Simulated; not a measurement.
# Structures of FeCo: which is lowest?

Plane-wave DFT with scalar-relativistic PAW potentials, cutoff 420 eV, Γ-centred meshes chosen by cell and gap, Gaussian smearing with energies taken to zero width. Every cell was relaxed (cell and atoms) in a run of its own, within the symmetry of its start. Functional: PBE+D3(BJ).

Relaxed structures (starts from databases or built by putting these elements on another compound's sites):
A. Cmmm, 2 atoms in the computed cell, a = 2.801 Å, b = 4.003 Å, c = 3.969 Å; sites (symmetry × multiplicity) Fe mmm × 2, Co mmm × 2; start: database
B. Pm-3m, 2 atoms in the computed cell, a = 2.820 Å; sites (symmetry × multiplicity) Fe m-3m × 1, Co m-3m × 1; start: database

Rank them by energy. Could pressure change the order?

```tsv
structure	group	E − E(lowest) (meV/atom)	V (Å³/atom)	gap on mesh (eV)
B	Pm-3m	0.0	11.21	0.00
A	Cmmm	47	11.13	0.00
```

B is lowest, 47 meV/atom under A. The two lowest differ in volume by under 3 %, too little for a first-order estimate of what pressure does to that pair (other pairs aren't weighed here); with rigid cells even 3 % in favour of the higher one would need about 22 GPa. Other structures may lie lower than all of these, and vibrations aren't counted.

Only parallel moments were tried here. Magnetic cells started from one order each; another order can shift an energy by tens of meV per atom.

Cost: of two timed runs behind this (PBE+D3(BJ) cell relaxation; inputs of 2 atoms), the shorter took 31 s of wall time and the longer 2 min, on one thread of Intel Xeon 6975P-C (Granite Rapids). Launch command: `dft run input.yaml --threads 1 --pin off --max-ram 2560MiB --backend cpu --events-out ev --progress --plain --runs-dir out`. The hosts were shared with other jobs. The program was a development build.
